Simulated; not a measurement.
## Several inputs for Ca3V2O8

Cell: a computed structure from the Materials Project (it need not be an observed phase).

Space group C2/m (No. 12); a = 9.5894, b = 5.5216, c = 7.0414 Å, β = 116.47°.

| site | Wyckoff | site symmetry | x | y | z |
| --- | --- | --- | --- | --- | --- |
| Ca1 | 4i | m | 0.8063 | 0.0000 | 0.4109 |
| Ca3 | 2a | 2/m | 0.0000 | 0.0000 | 0.0000 |
| V | 4i | m | 0.5968 | 0.0000 | 0.7880 |
| O6 | 8j | 1 | 0.4834 | 0.2556 | 0.6978 |
| O7 | 4i | m | 0.6843 | 0.0000 | 0.0564 |
| O8 | 4i | m | 0.2635 | 0.0000 | 0.3028 |

One atom of each set is listed; the run and its k-mesh use a cell of 13 atoms with edges of 5.53, 5.53, 7.04 Å.

Reference run. The numbers come from a DFT calculation (PBE, plane waves and PAW, scalar-relativistic, 420 eV cutoff, Γ-centred 5×5×4 k-points, Fermi–Dirac smearing 0.02 eV).

It gives V_zz (10²¹ V/m²) Ca1 -6.15 (η 0.02), O6 -1.74 (η 0.40), V 0.43 (η 0.87), among others. Each of these runs changes the input as listed (caps on SCF iterations aside):

A. hamiltonian.pseudopotentials: {kind: paw} → {kind: nc, accuracy: standard}
B. scf.occupations.width: 0.02 → not typed; scf.occupations.method: fermi_dirac → tetrahedron_uncorrected; kpoints.mp_grid.grid: [5, 5, 4] → [2, 2, 1]; basis.ecutwfc: not typed → 58.8 Ry

Q: How does each run end, and how far do the gradients move?

A: 

```
run  Ca1 V_zz (η)   O6 V_zz (η)    V V_zz (η)  largest change of a gradient tensor, all atoms                                                                                                                                                                               note
  A             –             –             –                                               –  refused: output.efg without hamiltonian.pseudopotentials.kind: paw|paw_fr|all_electron or hamiltonian.pseudopotentials.kind: all_electron — the all-electron EFG reconstruction …
  B  -5.79 (0.01)  -1.65 (0.44)  -0.35 (0.28)                                            0.53                                                                                       converged; mesh coarser than the reference's; on V the largest value lies along another axis
```

Run B moves a gradient tensor by up to 0.53, on Ca1 (V_zz from -6.15 to -5.79); against its own size the tensor moves most on V among sites above 0.3 (by 0.31, V_zz from 0.43 to -0.35).

Run B changes kpoints.mp_grid.grid, basis.ecutwfc together, so the table can't tell their shares apart.
